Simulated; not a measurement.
# Does relaxation matter for the field gradients of Na2S with arsenic replacing S?

Start: a supercell of Na2S (antifluorite type, Fm-3m) built from a Materials Project structure (computed, not necessarily an observed phase), with all atoms left at the host's positions.

```cif
data_Na16AsS7
_symmetry_space_group_name_H-M 'Fm-3m'
_symmetry_Int_Tables_number 225
_cell_length_a 12.9966
_cell_length_b 12.9966
_cell_length_c 12.9966
_cell_angle_alpha 90.000
_cell_angle_beta 90.000
_cell_angle_gamma 90.000
loop_
_atom_site_label
_atom_site_type_symbol
_atom_site_symmetry_multiplicity
_atom_site_Wyckoff_symbol
_atom_site_fract_x
_atom_site_fract_y
_atom_site_fract_z
Na1 Na 32 f 0.1250 0.1250 0.1250
Na4 Na 32 f 0.6250 0.3750 0.3750
As As 4 a 0.0000 0.0000 0.0000
S18 S 24 d 0.2500 0.2500 0.0000
S24 S 4 b 0.5000 0.5000 0.5000
```

One atom of each set is listed; the run and its k-mesh use a cell of 24 atoms with edges of 9.19, 9.19, 9.19 Å.

All values are calculated (DFT, PBE, plane waves and PAW, scalar-relativistic, collinear spin, 420 eV cutoff, Γ-centred 3×3×3 k-points, Fermi–Dirac smearing 0.01 eV), not measured. Start moments as typed (μB): 1 on each As, none on the rest.

The largest force at the start is 0.33 eV/Å. Relaxing the ions at fixed cell moves them by 0.077 Å at most (atom 1, Na) and 0.046 Å rms. End positions:

Na1 (0.1284, 0.1284, 0.1284)
Na4 (0.6242, 0.3758, 0.3758)
As (0.0000, 0.0000, 0.0000)
S18 (0.2500, 0.2500, 0.0000)
S24 (0.5000, 0.5000, 0.5000)

```json
{"site": "Na1", "moved (Å)": "0.077", "first shell before": "1 As at 2.81 Å, 3 S at 2.81 Å", "first shell after": "3 S at 2.79 Å, 1 As at 2.89 Å; also 3 Na at 3.22 Å", "V_zz before (10²¹ V/m²)": "-0.011", "η before": "0.00"}
{"site": "Na4", "moved (Å)": "0.018", "first shell before": "4 S at 2.81 Å", "first shell after": "4 S at 2.80–2.82 Å", "V_zz before (10²¹ V/m²)": "<0.005", "η before": "–"}
{"site": "As", "moved (Å)": "0.000", "first shell before": "8 Na at 2.81 Å", "first shell after": "8 Na at 2.89 Å", "V_zz before (10²¹ V/m²)": "0.00", "η before": "–"}
{"site": "S18", "moved (Å)": "0.000", "first shell before": "8 Na at 2.81 Å", "first shell after": "8 Na at 2.79–2.82 Å", "V_zz before (10²¹ V/m²)": "0.85", "η before": "0.09"}
```

Task: What are V_zz and η after the relaxation?

Result: 

```csv
site,V_zz after,η after,change of V_zz
Na1,0.23,0.00,+0.25
Na4,-0.034,0.00,-0.03
As,0.00,–,0.00
S18,0.16,0.25,–
```

The largest change of V_zz along a kept axis is on Na1, from -0.011 to 0.23. The whole tensor moves most on S18, by 0.91 along its most changed direction. On S18 the largest principal value lies along another axis in the second run, so the two V_zz can't be compared directly. Other sites without a gradient aren't listed.

The defect repeats with the cell of 24 atoms, so it feels its images: sites between two images don't show the values beside a lone defect, and zeros or small values of η there can come from the images' arrangement. The defect cell has no gap above 0.1 eV on its mesh, so the values can hang on the smearing and the k-mesh.
Before: The neighbours have not yet relaxed around the defect (largest force 0.33 eV/Å), so a real crystal will differ.
After: The relaxation keeps the site symmetry m-3m of the start, so the impurity can't leave its site; a distortion that would localise the partly filled state isn't explored.

Cost: of two timed runs behind this (inputs of 24 atoms), the shorter needed 85 s of wall time and the longer 3.3 min, on one thread of Arm Neoverse V1. Launch command: `dft run input.yaml --threads 1 --pin off --max-ram 3072MiB --backend cpu --events-out ev --progress --plain --runs-dir out`. The machines were shared with other jobs. The program was a development build.
